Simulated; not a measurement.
The system is Sb.

```xyz
1
Lattice="-1.5765 1.5765 2.7119 1.5765 -1.5765 2.7119 1.5765 1.5765 -2.7119" Properties=species:S:1:pos:R:3 pbc="T T T"
Sb    0.0000    0.0000    0.0000
```

This isn't the form of Sb at room conditions, which is rhombohedral.

Base run:

| Item | Value |
| --- | --- |
| Program | unnamed code |
| Functional | PBEsol |
| Potentials or basis | all-electron LAPW, non-relativistic |
| Cutoff | 185 eV (chosen from the basis error) |
| Basis error allowed | 0.001 eV/atom |
| k mesh | 12 × 12 × 12 |
| Occupations | fermi-dirac, width 0.05 eV |
| Spin | no spin polarisation |

Its results: pressure -0.8 GPa.

Q: After a change of settings the same cell gave: pressure -1.3 GPa. Which change was it?
A. functional from PBEsol to r2SCAN; potentials or basis from all-electron LAPW, non-relativistic to all-electron LAPW, scalar-relativistic
B. functional from PBEsol to LDA; potentials or basis from all-electron LAPW, non-relativistic to all-electron LAPW, scalar-relativistic
C. potentials or basis from all-electron LAPW, non-relativistic to all-electron PAW datasets made for the crystal

A: C.

Caveats: relativity is left out, which matters for the heavier elements (some runs).

The runs don't all hold the same shells in valence.

Wall times: LDA band structure, 8.7 s; r2SCAN band structure, 11 s; PBEsol band structure (5 runs), 8.5 to 15 s each. They ran on one thread of AMD EPYC 7R13 (Zen 3) or AMD EPYC 7R43 (Zen 3). The times give a sense of scale, and aren't a controlled comparison. The hosts were shared, and the program was a development build.
